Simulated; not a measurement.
## Hg: the effect of target pressure

Crystal: Hg.

```xyz
2
Lattice="3.4618 0.0000 0.0000 -1.7309 2.9980 0.0000 0.0000 0.0000 5.4875" Properties=species:S:1:pos:R:3 pbc="T T T"
Hg    0.0000    1.9987    1.3719
Hg    1.7309    0.9993    4.1157
```

Alike in all runs:

| Property | Result |
| --- | --- |
| Program | unnamed code |
| Task | relaxation of cell and atoms |
| Functional | PBEsol |
| Potentials or basis | built-in PAW |
| Cutoff | 420 eV (not typed: the program's choice for these potentials) |
| k mesh | 9 × 9 × 5 |
| Occupations | fermi-dirac, width 0.05 eV |
| Spin | no spin polarisation |

Each run relaxes the cell or the atoms first.

```csv
target pressure,relaxed volume (Å³/atom)
0 GPa,23.61
2 GPa,22.36
5 GPa,21.22
10 GPa,20.00
20 GPa,?
30 GPa,17.52
```

Q: What does the run with target pressure 20 GPa give?

A: Relaxed volume 18.50 Å³/atom.

Worked out: In Murnaghan's law V^(-B') rises as a straight line in P. The other rows fit best with B' = 6.4, V0 = 23.57 Å³/atom and B0 = 34 GPa, which gives 18.46 Å³/atom at 20 GPa, against the run's 18.50.

Caveats: the volume moved by over 15 %; the plane-wave basis is chosen anew once the cell has moved, so the energies of steps on either side of that aren't comparable; the PAW data sets come from PBE, with cores solved anew for the run's functional, which leaves a small shift of forces and pressure.

Run times: 6 timed runs behind this (PBEsol cell relaxation; inputs of 2 atoms) took 5.5 to 9.1 s of wall time each (median 8.8 s), on 2 threads of Arm Neoverse V2. Launch command: `dft run input.yaml --threads 2 --pin off --max-ram 5632MiB --backend cpu --events-out ev --progress --plain --runs-dir out`. The hosts were shared with other jobs. The program was a development build.
